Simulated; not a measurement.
Input and command of a calculation (plane waves; scalar-relativistic PAW potentials unless the input names others):

```yaml
crystal:
  lattice:
    - [0.0, 2.9390910337, 2.9390910337]
    - [2.9390910337, 0.0, 2.9390910337]
    - [2.9390910337, 2.9390910337, 0.0]
  atoms:
    - { symbol: In, position: [0.0, 0.0, 0.0] }
    - { symbol: P, position: [0.75, 0.75, 0.75] }
basis:
  ecutwfc: 420
kpoints:
  mp_grid: { grid: [10, 10, 10], kspacing: 0.3 }
hamiltonian:
  xc: pbesol
scf:
  occupations: { method: fixed }
  max_iter: 100
output:
  forces: true
  eigenvalues: true
  stress: true
relax:
  adjacent_minimum: "off"
  f_tol: 0.001
  max_steps: 60
  cell: { stress_tol: 0.02, p_target: 4.0 }
```

```bash
dft run input.yaml --threads 1 --pin off --max-ram 3072MiB --backend cpu --events-out ev --progress --plain --runs-dir out
```

Task: What will the program do with this input?

Result: The program refuses it, because of a mesh typed together with a spacing (kpoints.mp_grid.kspacing: not typed → 0.3). Without that key it is accepted.

Abridged log:
```
Error: invalid value for `kpoints.mp_grid.kspacing`: mutually exclusive with `grid` — set one or the other
```